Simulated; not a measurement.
# LuSb, one cell by several methods

```
Lu Sb
1.0
     0.00000    3.03933    3.03933
     3.03933    0.00000    3.03933
     3.03933    3.03933    0.00000
Lu Sb
1 1
Direct
  0.00000 0.00000 0.00000
  0.50000 0.50000 0.50000
```

Atom numbers follow the list: Lu1, Sb2.

Structure from Materials Project entry mp-516 (possibly hypothetical), not relaxed further.

No spin–orbit coupling, which matters for the heavy atoms here.

Levels of theory: DFT, PBEsol, PAW with the program's default frozen-core files, scalar-relativistic; DFT, PBEsol, all-electron PAW with datasets made for the crystal, scalar-relativistic; DFT, PBEsol, all-electron LAPW, scalar-relativistic.

For PAW: a Γ-centred 12×12×12 k mesh, Fermi–Dirac smearing of 0.03 eV, cutoff 420 eV, no spin polarisation; the PAW files were made with PBE, and the program remakes their frozen cores for this functional. The crystal-made all-electron datasets (AE datasets) take a cutoff of 340 eV at this cell. LAPW targets a basis error of 1 meV/atom. The runs share mesh, smearing and spin set-up. Plane-wave (PAW) pressures include the program's estimate of the Pulay term.

Stress and pressure are positive in compression.

Levels count from the Fermi level.

```json
{"quantity": "pressure (GPa)", "PAW": "-2.54", "AE datasets": "-2.52", "LAPW": "-2.52"}
{"quantity": "highest filled level at U (eV)", "PAW": "-1.394", "AE datasets": "-1.394", "LAPW": "-1.394"}
{"quantity": "lowest empty level at U (eV)", "PAW": "0.895", "AE datasets": "0.895", "LAPW": "0.895"}
{"quantity": "highest filled level at X (eV)", "PAW": "-0.461", "AE datasets": "-0.461", "LAPW": "-0.461"}
{"quantity": "lowest empty level at X (eV)", "PAW": "1.617", "AE datasets": "1.617", "LAPW": "1.617"}
{"quantity": "highest filled level at L (eV)", "PAW": "-1.796", "AE datasets": "-1.796", "LAPW": "-1.795"}
{"quantity": "lowest empty level at L (eV)", "PAW": "3.139", "AE datasets": "3.138", "LAPW": "3.138"}
```

PAW's pressure differs from the LAPW value by -0.02 GPa. Datasets made for the crystal and LAPW share parts of one code, so their agreement isn't an independent check.

Cost: 3 timed runs behind this (inputs of 2 atoms) needed 12 to 18 s of wall time each, on one thread (processor not recorded). Launch command: `dft run input.yaml --threads 1 --pin off --max-ram 2048MiB --backend cpu --events-out ev --progress --plain --runs-dir out`. The program was a development build.
